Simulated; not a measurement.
Bulk crystal (CsS) after relaxation:

Space group Immm (No. 71). a = 5.260 Å, b = 7.398 Å, c = 9.059 Å, α = 90.00°, β = 90.00°, γ = 90.00°
| atom | site | symmetry | x | y | z |
| --- | --- | --- | --- | --- | --- |
| Cs | 4j | mm2 | 0.5000 | 0.0000 | 0.7704 |
| S | 4g | m2m | 0.5000 | 0.3560 | 0.5000 |

Miller indices refer to the conventional cell of Immm (No. 71), a = 5.260 Å, b = 7.398 Å, c = 9.059 Å, α = 90.00°, β = 90.00°, γ = 90.00°. The bulk's gap is 1.70 eV.

The (110) slab of 9 planes, 11.6 Å thick with 15 Å of vacuum as cut; outer planes S (top) and S (bottom).

These are results of DFT PBE, scalar-relativistic, plane waves, PAW, not measurements. Settings: cutoff 420 eV, Γ-centred mesh 4×4×1 on the computed 12-atom cell, Gaussian smearing of 0.05 eV; no spin polarisation. The cell repeats along c with a dipole correction in the vacuum.

This cut of an insulator is polar or leaves open shells, so the slab is metallic here; real surfaces compensate by reconstruction or adsorbates. The slab's middle planes relax by over 3 % too, so it holds no bulk-like region.

With the atoms at the bulk's places:

```yaml
Surface_energy_mean_of_both_faces: 0.67 J/m²
Gap_of_the_slab_on_the_mesh: none (metal or semimetal)
Work_function: 5.63 eV
```

Q: What changes when all atoms relax within this surface cell and its symmetry?

A: The energy falls by 0.113 J/m² a face, and the largest move is 1.50 Å.

```yaml
Surface_energy_mean_of_both_faces: 0.56 J/m²
Gap_of_the_slab_on_the_mesh: none (metal or semimetal)
Work_function: 3.73 eV
```

```csv
plane (bottom to top),atoms,"spacing to next, bulk (Å)",relaxed (Å),change (%)
1,S,1.526,0.152,-90.0
2,Cs2,1.526,1.535,+0.6
3,S,1.235,1.235,0.0
4,S,1.526,1.396,-8.5
5,Cs2,1.526,1.396,-8.5
6,S,1.235,1.235,0.0
7,S,1.526,1.535,+0.6
8,Cs2,1.526,0.152,-90.0
9,S,,,
```

Spin-orbit coupling is left out, which matters for the bands of heavy elements. Spin polarisation was left out, and a magnetic state may lie lower.

Wall-clock times, where recorded: PBE single point (12 atoms), 48 s; PBE cell relaxation (4 atoms), 71 s; PBE relaxation (12 atoms), 12 min. They ran on one thread (processor not recorded). This isn't a like-for-like benchmark. The program was a development build.
